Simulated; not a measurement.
A substitution in LiH

Method: PBE, scalar-relativistic; spin polarisation where moments were expected; PAW, 420 eV, Gaussian smearing of 0.05 eV.

LiH was relaxed to zero pressure in the COD cell structure.

The structure is cubic, space group Fm-3m (No. 225). Conventional cell: a = 4.007 Å, b = 4.007 Å, c = 4.007 Å, α = 90.00°, β = 90.00°, γ = 90.00°. Li (site symmetry m-3m) has 6 H at 2.00 Å as nearest neighbours. H (site symmetry m-3m) has 6 Li at 2.00 Å as nearest neighbours. Neighbours are those within 15 % of a site's shortest distance, so a longer bond may be listed from one end only.

Results for LiH: a (Å) 4.007, V (Å³/atom) 8.04, shortest unlike bond (Å) 2.00, gap (eV) 2.99, B0 (GPa) 36, E_f (eV/atom) -0.42.

Q: All Li is replaced by Rb and the cell relaxed again in the same space group. What comes out?

A: RbH: a (Å) 6.051, V (Å³/atom) 27.69, shortest unlike bond (Å) 3.03, gap (eV) 2.92, B0 (GPa) 11, E_f (eV/atom) -0.16.

The volume changes by +244.4 %, or +51.0 % in mean length, and the shortest unlike bond by 1.03 Å. The bulk modulus goes from 36.4 to 11.4 GPa, as V^−0.9: with like bonding the larger cell is the softer. The formation energy moves by 0.26 eV/atom, so LiH is the more strongly bound against its own elements.

The gaps are differences of one-electron levels. E_f is the formation energy from the elements run alike, at 0 K, without zero-point energy or any correction for the binding of gas molecules; it is good to about 0.01 eV/atom as a calculation.

All runs used the PAW datasets of the set soft_2.

Run times: 10 of the runs behind this (PBE single point; inputs of 2 atoms) took 0.22 to 4.9 s of wall time each (median 0.48 s), on 2 to 4 threads of Intel Xeon 6975P-C (Granite Rapids). Launch command of the longest: `dft run input.yaml --threads 2 --pin off --max-ram 2662MiB --backend cpu --events-out ev --progress --plain --runs-dir out`. The hosts were shared, and the program was a development build.
